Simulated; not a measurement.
# DFT+U series on GdGa2 (P6/mmm)

The source of the geometry is a structure as deposited in COD; atoms and cell stay fixed.

Settings: PBE, 7×7×6 k mesh, Fermi–Dirac smearing of 0.03 eV. PAW means the program on its default frozen-core files; LAPW is all-electron LAPW. Site moments are integrated in spheres about the atoms, whose radii differ between the methods.

The first input and its command:

```yaml
crystal:
  lattice:
    - [4.223, 0.0, 0.0]
    - [-2.1115, 3.6572252802, 0.0]
    - [0.0, 0.0, 4.137]
  atoms:
    - { symbol: Gd, position: [0.0, 0.0, 0.0], spin: 7.0 }
    - { symbol: Ga, position: [0.3333333333, 0.6666666667, 0.5] }
    - { symbol: Ga, position: [0.6666666667, 0.3333333333, 0.5] }
magnetization:
  spin_polarized: true
kpoints:
  mp_grid: { grid: [7, 7, 6] }
scf:
  occupations: { method: fermi_dirac, width: 0.03 }
hamiltonian:
  xc: pbe
  pseudopotentials: { kind: paw }
output:
  forces: true
  stress: true
  eigenvalues: true
  hubbard: { sites: [{ species: Gd, l: f }] }
  populations: true
```

Command: `dft run input.yaml --threads 2 --pin off --max-ram 6144MiB --backend cpu --events-out ev --progress --plain --runs-dir out`

The input for «U = 1 eV on Gd f» by LAPW differs from it in these lines, output keys apart:

```diff
-  pseudopotentials: { kind: paw }
+  pseudopotentials: { kind: all_electron, lapw: { basis_error: 0.001 } }
+  hubbard: { sites: [{ species: Gd, l: f, u_eff: 1 }] }
```

U is Dudarev's effective value on Löwdin-orthogonalised free-atom orbitals with fully localised double counting, unless a row says otherwise (a row with U and J takes Liechtenstein's form); the search for lower states is left at its default. Gaps are Kohn–Sham gaps on the k mesh over both spins.

```tsv
run	largest site moment PAW (μB)	largest site moment LAPW (μB)	gap PAW (eV)	gap LAPW (eV)	Gd f electrons PAW	electrons LAPW	P PAW (GPa)	P LAPW (GPa)
no U	7.05	7.01	metal	metal	7.10	7.09	1.3	1.3
U = 1 eV on Gd f	7.09	7.05	metal	metal	7.06	7.06	1.1	1.1
U = 3 eV on Gd f	7.13	7.08	metal	metal	7.03	7.03	1.1	1.1
U = 5 eV on Gd f	7.14	7.10	metal	metal	7.01	7.01	1.2	1.2
U = 3 eV on Gd f, around-mean-field double counting	7.05	7.01	metal	metal	7.09	7.09	1.3	1.3
```

Spin–orbit coupling is left out although heavy atoms are present. In at least one run the program's final test of stability wasn't made or came to no verdict. With open f shells a run can end in a state that isn't the lowest. None of this fixes the real material's magnetic order: only patterns that fit the cell were computed, without spin fluctuations and on one mesh and smearing, with a functional that can overstate moments.

Run times: 10 timed runs behind this (inputs of 3 atoms) took 2.1 to 16 s of wall time each (median 8.1 s), on 2 threads of AMD EPYC 9R45 (Zen 5). The hosts were shared, and the program was a development build.
